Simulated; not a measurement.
## Cu2Te: computed properties

The calculation used DFT r2SCAN, scalar-relativistic, plane waves, PAW.

Cutoff 500 eV; k points 12×12×4 on the computed 6-atom cell (Γ-centred); Gaussian smearing, width 0.10 eV; no spin polarisation.

The structure is relaxed at this level of theory with its symmetry kept. Whether it is the stable form of this composition wasn't checked.

```xyz
6
Lattice="4.2645 0.0000 0.0000 -2.1323 3.6932 0.0000 0.0000 0.0000 8.8237" Properties=species:S:1:pos:R:3 pbc="T T T"
Cu    2.1323    1.2311    1.2781
Cu    0.0000    2.4621    1.2781
Cu    0.0000    2.4621    7.5456
Cu    2.1323    1.2311    7.5456
Te    0.0000    0.0000    2.2498
Te    0.0000    0.0000    6.5739
```

```
Space group                                                       : P6/mmm (No. 191)
Volume per atom                                                   : 156.3 bohr³
Formation energy from the elements' standard states (uncorrected) : +0.083 eV/atom
Generalised Kohn–Sham band gap                                    : none (metal)
Density of states at the Fermi level                              : 2.05 states/eV per cell
Löwdin character within 0.5 eV of the Fermi level                 : Te 5p 44 %, Cu 3d 20 %, Cu 4s 19 %, unprojected 17 %
Bader charges (e)                                                 : Cu (4 in the cell) 0.14, Te (2 in the cell) -0.28
```

Spin-orbit coupling is left out, which matters for the bands of heavy elements. The cell holds layers, and where no dispersion correction was added their binding is poorly described.

Cost: 1 run of about 4.8 core-minutes, on Arm Neoverse V1 (shared hosts).